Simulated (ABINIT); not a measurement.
Runs of ABINIT 10.8.3 (patched build) on LaSe. The structure is cubic, space group Fm-3m (No. 225). Conventional cell: a = 6.060 Å, b = 6.060 Å, c = 6.060 Å, α = 90.00°, β = 90.00°, γ = 90.00°. Around La (site symmetry m-3m) lie 6 Se at 3.03 Å. Around Se (site symmetry m-3m) lie 6 La at 3.03 Å. 

| task | level | potentials or basis | k mesh | cutoff (eV) | fine-grid cutoff | mesh quality | gap on the mesh (eV) | pressure (GPa) |
| --- | --- | --- | --- | --- | --- | --- | --- | --- |
| band structure | BP86 | JTH PAW PBE v2.0 | 8 × 8 × 8 | 680 | 1278.94 eV | not flagged | none | (a) |
| band structure | HCTH407 | JTH PAW PBE v2.0 | 8 × 8 × 8 | 680 | 1278.94 eV | not flagged | none | 3.7 |
| single point | r2SCAN | JTH PAW PBE v2.0 | 3 × 3 × 3 | 816 | 1414.99 eV | coarse | none | 2.5 |
| band structure | RPBE | JTH PAW PBE v2.0 | 8 × 8 × 8 | 680 | 1278.94 eV | not flagged | none | 3.6 |
| band structure | LDA-PZ | JTH PAW LDA v2.0 | 8 × 8 × 8 | 680 | 1278.94 eV | not flagged | none | (b) |
| band structure | PBEsol | JTH PAW PBE v2.0 | 8 × 8 × 8 | 680 | 1278.94 eV | not flagged | none | -1.3 |
| single point | PBEsol | JTH PAW PBE v2.0 | 6 × 6 × 6 | 680 | 1278.94 eV | not flagged | none | -1.4 |

Alike in all rows: no spin polarisation; cell as given; smearing fermi-dirac 0.05 eV.

Task: Fill in the values left out.

Result: (a) 2.3; (b) -2.9.

Caveats: some runs use coarse meshes; the PAW data sets were made with another functional, which shifts forces and pressure a little (some runs); spin-orbit coupling is left out, which moves the levels of the heavy elements (some runs).

A k mesh can miss the band edges, and the runs leave out spin-orbit coupling on La, Se.

A gap of «none» marks a metal or a gap under the smearing width.

Runs at the PBE level aren't shown here.

Wall time of the runs with 2 atoms in the input: PBEsol single point, 25 s; r2SCAN single point, 32 s; LDA-PZ band structure, 2.1 min; BP86 band structure, 2.3 min; PBEsol band structure, 2.5 min; RPBE band structure, 2.5 min; HCTH407 band structure, 2.9 min. They ran on one thread of Arm Neoverse V1. Launch command: `abinit run.abi > log 2>&1`. This isn't a like-for-like benchmark. The hosts were shared with other jobs, which can slow a run.
